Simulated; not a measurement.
The following input was run with an electronic-structure code.

```yaml
crystal:
  lattice:
    - [3.8497240948, 0.06138051, -0.11248719]
    - [0.06138051, 3.9010557492, -0.0409828329]
    - [-0.09068682, -0.0330402314, 3.1297835318]
  atoms:
    - { symbol: Ca, position: [-0.0123400718, 0.0156764517, 0.487961867] }
    - { symbol: F, position: [0.005848666, 0.4908202881, 0.0104932558] }
    - { symbol: F, position: [0.5064914058, -0.0064994067, 0.0015448772] }
basis:
  ecutwfc: 420
kpoints:
  mp_grid: { grid: [6, 6, 8] }
hamiltonian:
  xc: pbesol
scf:
  occupations: { method: gaussian, width: 0.02 }
output:
  forces: true
  stress: true
  eigenvalues: true
```

It can be run as
```bash
dft run input.yaml --threads 1 --pin off --backend cpu --events-out ev --progress --plain --runs-dir out  # memory cap (--max-ram) not shown
```

All numbers below come from DFT PBEsol, scalar-relativistic, plane waves, PAW.

Abridged output:

```
Pseudopotentials: kind: paw
Pseudopotential: Ca, paw, valence charge 10, recommended cutoff 420 eV (normal)
Pseudopotential: F, paw, valence charge 7, recommended cutoff 420 eV (normal)
Functional definition: PBEsol
Crystal: 3 atoms, lattice volume = 46.947 Å³
Basis set: ecut = 420 eV, 925 PW (Γ), exchange–correlation on 54×54×48 points (8 copies of the dense FFT grid, shifted against one another)
Bands: 16, of which v1, the nominal top of the filled ones, is band 12 counted from 1 (11 counted from 0)
Symmetry: 1 space group operations
Space group: P1 (ITA 1), of the structure as read, at distance tolerance 3.6e-5 Å
k-points: 148 of 288 (time reversal used)
Initial density: superposition of atomic densities (neutral atoms: chi_scale 0, normalization atom), corrected by the library's trained network
Initial wavefunctions: pseudopotential atomic-orbital guess
Functional: x = pbesol(κ = 0.804, μ = 0.12345679), c = pbesol(β = 0.046)
SCF iter   1: F=—  HF=-3399.957172 eV  |F-HF|=—  |Δ(HF+E_count)|=         —  Δρ=1.24e-2  dr2=4.48e-2  ethr=1.77e-3  ⟨swp⟩=7.9  Hψ=15718  notcnv=0
SCF iter   2: F=—  HF=-3399.945798 eV  |F-HF|=—  |Δ(HF+E_count)|=   1.14e-2  Δρ=5.77e-3  dr2=9.20e-3  ethr=1.87e-4  ⟨swp⟩=2.0  Hψ=5747  notcnv=0
SCF iter   3: F=—  HF=-3399.943174 eV  |F-HF|=—  |Δ(HF+E_count)|=   2.62e-3  Δρ=7.70e-4  dr2=2.12e-4  ethr=3.83e-5  ⟨swp⟩=2.1  Hψ=3987  notcnv=0
SCF iter   4: F=—  HF=-3399.943199 eV  |F-HF|=—  |Δ(HF+E_count)|=   2.57e-5  Δρ=2.70e-4  dr2=1.38e-5  ethr=8.85e-7  ⟨swp⟩=2.1  Hψ=3819  notcnv=0
SCF iter   5: F=—  HF=-3399.943201 eV  |F-HF|=—  |Δ(HF+E_count)|=   1.71e-6  Δρ=5.35e-5  dr2=8.99e-7  ethr=5.73e-8  ⟨swp⟩=2.2  Hψ=3533  notcnv=0
SCF iter   6: F=—  HF=-3399.943202 eV  |F-HF|=—  |Δ(HF+E_count)|=   4.72e-7  Δρ=3.12e-5  dr2=3.07e-7  ethr=4.17e-10  ⟨swp⟩=6.0  Hψ=11916  notcnv=0
SCF iter   7: F=-3399.943202 eV  HF=-3399.943202 eV  |F-HF|=5.83e-9  |Δ(HF+E_count)|=   2.73e-8  Δρ=3.60e-6  dr2=2.96e-9  ethr=4.17e-10  ⟨swp⟩=3.0  Hψ=8720  notcnv=0
SCF 1 converged in 7 iterations: F = -3399.943202 eV  dr2 = 2.96e-9
SCF converged after 7 iterations
Free energy (F): -3399.943202 eV
Harris-Foulkes:  -3399.943202 eV  (|F-HF|=5.83e-9)
Internal energy: -3399.943202 eV  (E = F + TS)
E sigma→0 (E₀):  -3399.943202 eV
Fermi energy:    5.195792 eV
--- Per-component energies (eV) ---
  E_band       = -223.142709
  E_kinetic    = 687.742479
  E_local      = -1934.458796  (includes V_loc(G=0)·N_el)
  E_nonlocal   = 211.367731
  E_hartree    = 690.688126
  E_xc         = -293.324686
  E_vxc        = -373.382373  (∫ρ·V_xc dr)
  E_paw        = -1223.534623  (= ΣΔE_a)
  E_vpaw       = -195.791697  (= ΣTr[D̂ρ^β])
  E_aug_tail   = 0.004041  (compensation charges beyond the density's cutoff)
  E_ewald      = -1538.631154
  E_core_change = 0.203680  (= ΣΔE_core)
  E_smearing   =  0.000000  (= −TS)
--- Forces (eV/Å), atoms counted from 1 ---
  atom   1  Ca     0.09798280    -0.01898847     0.06366105
  atom   2  F     -0.06995982    -0.04386130     0.02416652
  atom   3  F     -0.02802400     0.06285000    -0.08783332
--- Stress (GPa, compression-positive) ---
       -7.399573      -1.355668       0.099142
       -1.355668      -8.670716      -0.243412
        0.099142      -0.243412      -9.162148
  P = ⅓ Tr σ = -8.4108 GPa (-84.108 kbar)
--- Band table (eV; the first three rows and the last of 148) ---
  k-point 0: bands = ["-35.0492", "-17.5440", "-17.0250", "-16.0630", "-16.0096", "-15.8775", "0.4378", "0.5481", "1.2689", "1.6449", "1.9914", "2.2028", "7.7496", "8.3343", "9.8313", "10.5708"]
  k-point 1: bands = ["-35.0380", "-17.6435", "-17.0084", "-16.0544", "-15.9995", "-15.8181", "0.3634", "0.4779", "0.9968", "1.4438", "1.9916", "2.2091", "8.1333", "8.7981", "10.0803", "10.6277"]
  k-point 2: bands = ["-35.0106", "-17.8674", "-16.9673", "-16.0278", "-15.9761", "-15.6927", "0.1800", "0.2990", "0.4278", "0.9989", "2.0025", "2.2300", "9.1033", "10.0168", "10.6328", "10.7783"]
  k-point 147: bands = ["-34.9602", "-17.2869", "-17.1633", "-16.4012", "-16.0611", "-16.0414", "0.1231", "0.5314", "0.6218", "0.7480", "1.8485", "2.6420", "8.9644", "9.9285", "10.0690", "11.2378"]
```

Self-consistency was reached.

Cost: the PBEsol single point behind this (3 atoms in its input) needed 14 s (wall time) on one thread (processor not recorded). The program was a development build.
